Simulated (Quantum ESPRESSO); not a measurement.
**Ba2CuHgO4 under changes of volume**

One of the cells (19.009 Å³/atom); the others are scaled copies at fixed shape and fractional positions:

```
Hg Ba Cu O
1.0
     3.93371    0.00000    0.00000
     0.00000    3.93371    0.00000
     0.00000    0.00000    9.82760
Hg Ba Cu O
1 2 1 4
Cartesian
  0.0000 0.0000 0.0000
  1.9669 1.9669 2.9916
  1.9669 1.9669 6.8361
  0.0000 0.0000 4.9138
  1.9669 0.0000 4.9138
  0.0000 1.9669 4.9138
  0.0000 0.0000 2.0149
  0.0000 0.0000 7.8127
```

The cell comes from a database or a generator and needn't be the stable form of this composition.

| Item | Value |
| --- | --- |
| Program | Quantum ESPRESSO 7.5 |
| Functional | LDA |
| Potentials or basis | GBRV 1.5 LDA |
| Cutoff | 762 eV |
| Density cutoff | 6095 eV |
| k mesh | 7 × 7 × 3 |
| Occupations | fermi-dirac, width 0.05 eV |
| Spin | no spin polarisation |

| volume (Å³/atom) | energy over the lowest point (meV/atom) | pressure (GPa) |
| --- | --- | --- |
| 17.869 | 0.00 | -2.9 |
| 18.249 | ? | ? |
| 18.629 | 21.51 | -6.3 |
| 19.009 | 37.75 | -7.7 |
| 19.389 | 57.09 | -8.9 |
| 19.770 | 79.13 | -10.0 |
| 20.150 | 103.55 | -10.9 |

Question: What does the run at 18.249 Å³/atom give?

Answer: Energy over the lowest point 8.77 meV/atom; pressure -4.7 GPa.

Worked out: A Birch-Murnaghan fit of order 3 (a polynomial in V^(-2/3)) to the other rows has its minimum at 17.36 Å³/atom, just outside them, with B0 = V·E''(V) = 103 GPa and B' = 4.8 at fixed shape and positions, which overstates the stiffness. It gives 8.77 meV/atom at 18.249 Å³/atom, against the run's 8.77, and -dE/dV = -4.6 GPa, against -4.7.

Energies are extrapolated to zero smearing.

Caveats: an odd number of electrons without spin polarisation forces a metal; a magnetic or distorted state may lie lower; the run has no spin polarisation.

Time and hardware: 7 timed runs behind this (LDA single point; inputs of 8 atoms) needed 2.1 to 2.2 min of wall time each (median 2.2 min), on 2 MPI ranks of Intel Xeon 6975P-C (Granite Rapids). Launch command: `OMP_NUM_THREADS=1 mpirun -n 2 pw.x -nk 2 -in pw.in > pw.out`. The hosts were shared with other jobs, which can slow a run.
